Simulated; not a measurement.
## MgPd: strain and displacement

```
Mg Pd
1.0
     3.16000    0.00000    0.00000
     0.00000    3.16000    0.00000
     0.00000    0.00000    3.16000
Mg Pd
1 1
Cartesian
  0.0000 0.0000 0.0000
  1.5800 1.5800 1.5800
```

Atoms are numbered in the order listed.

The cell is COD entry 1538006, as deposited and not checked against the literature; nothing was relaxed.

Spin polarisation is left out, and whether a magnetic state lies lower isn't shown here.

All numbers below come from an electronic-structure code, DFT, PBE, all-electron PAW with datasets made for the crystal, scalar-relativistic.

Sampling and basis: a Γ-centred 12×12×12 k mesh, Fermi–Dirac smearing of 0.03 eV, cutoff 260 eV (chosen by the program for this cell), no spin polarisation.

The unchanged cell is at 2.37 GPa, so energy changes include a term −P ΔV where the volume moves.

In a metal, stresses and small energies carry noise from the k mesh.

x, y and z are the Cartesian axes of the cell as listed; fractional coordinates follow a strain, and an engineering shear is twice the off-diagonal strain component.

Q: With this change (xy engineering shear strain of -1 %), what becomes of the energy and stress?

A: Energy change under 1 meV/atom; stress change (xx, yy, zz, yz, xz, xy) 0.01, 0.01, 0.01, 0.00, 0.00, 0.52 GPa, compression positive.

Q: With this change (x and y strained by -3 %, z held), what becomes of the energy and stress?

A: Energy change +35 meV/atom; stress change (xx, yy, zz, yz, xz, xy) 7.61, 7.61, 6.86, 0.00, 0.00, 0.00 GPa, compression positive.

Q: With this change (atom 2 (Pd) moved by (0.0000, 0.0000, 0.2000) Å), what becomes of the energy and stress and forces?

A: Energy change +44 meV/atom; stress change (xx, yy, zz, yz, xz, xy) 1.82, 1.82, 0.45, 0.00, 0.00, 0.00 GPa, compression positive; change of the force on Pd2 (0.000, 0.000, -0.870) eV/Å.

Q: What force constant does this one finite step give for Pd2 along its displacement (all its periodic images move with it)?

A: k = −ΔF·u/|u|² = 4.35 eV/Å², so the force pulls the atom back.

Timing: 4 timed runs behind this (inputs of 2 atoms) took 7.7 to 13 s of wall time each, on one thread of Intel Xeon 6975P-C (Granite Rapids), where recorded. Launch command of the longest: `dft run input.yaml --threads 1 --pin off --max-ram 2048MiB --backend cpu --events-out ev --progress --plain --runs-dir out`. Some hosts were shared, so the times are rough. The program was a development build.
